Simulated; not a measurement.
**LiAlH₄: do energies and stresses tell the same story?**

Method: DFT PBE+D3(BJ), scalar-relativistic, plane waves, PAW.

Plane waves to 420 eV, a k mesh through Γ of 6×4×4 on the computed 24-atom cell and Gaussian smearing (0.02 eV); no spin polarisation.

Relaxed cell: P2_1/c, a = 4.669 Å, b = 6.891 Å, c = 7.857 Å, α = 90.00°, β = 112.33°, γ = 90.00°, 24 atoms in the primitive cell. Whether it is the stable form of this composition wasn't checked.

Energies at zero smearing and pressures from the stress tensor, at volumes with shape and atoms relaxed:
| V (Å³/atom) | E − E(first) (meV/atom) | P (GPa) |
| --- | --- | --- |
| 8.576 | 0.00 | 2.470 |
| 8.868 | -3.81 | 1.729 |
| 9.161 | -6.35 | 1.091 |
| 9.453 | -7.78 | 0.510 |
| 9.745 | -8.23 | 0.003 |
| 10.038 | -7.80 | -0.455 |
| 10.330 | -6.60 | -0.859 |
| 10.720 | -3.94 | -1.327 |

Problem. Check P = −dE/dV between neighbouring volumes, and get the bulk modulus from the pressures alone.

Solution. With 1 eV/Å³ = 160.2 GPa:
```json
{"middle V (Å³/atom)": "8.722", "−ΔE/ΔV (GPa)": "2.090", "mean P (GPa)": "2.100"}
{"middle V (Å³/atom)": "9.014", "−ΔE/ΔV (GPa)": "1.392", "mean P (GPa)": "1.410"}
{"middle V (Å³/atom)": "9.307", "−ΔE/ΔV (GPa)": "0.783", "mean P (GPa)": "0.800"}
{"middle V (Å³/atom)": "9.599", "−ΔE/ΔV (GPa)": "0.245", "mean P (GPa)": "0.256"}
{"middle V (Å³/atom)": "9.891", "−ΔE/ΔV (GPa)": "-0.238", "mean P (GPa)": "-0.226"}
{"middle V (Å³/atom)": "10.184", "−ΔE/ΔV (GPa)": "-0.654", "mean P (GPa)": "-0.657"}
{"middle V (Å³/atom)": "10.525", "−ΔE/ΔV (GPa)": "-1.094", "mean P (GPa)": "-1.093"}
```

The two differ by 0.018 GPa at most. The mean of two end pressures misses the average over a step by about ΔV² P″/12, up to 0.008 GPa here; with that taken off 0.010 GPa remains. Around V = 9.745 Å³/atom, the two neighbours give B = −V ΔP/ΔV = 9.745 × 0.964 / 0.585 = 16.1 GPa, against B0 = 15.9 GPa from the Birch–Murnaghan fit of the energies.

Cost: 9 runs of about 7.6 core-minutes in all, on AMD EPYC 9R45 (Zen 5) (shared hosts).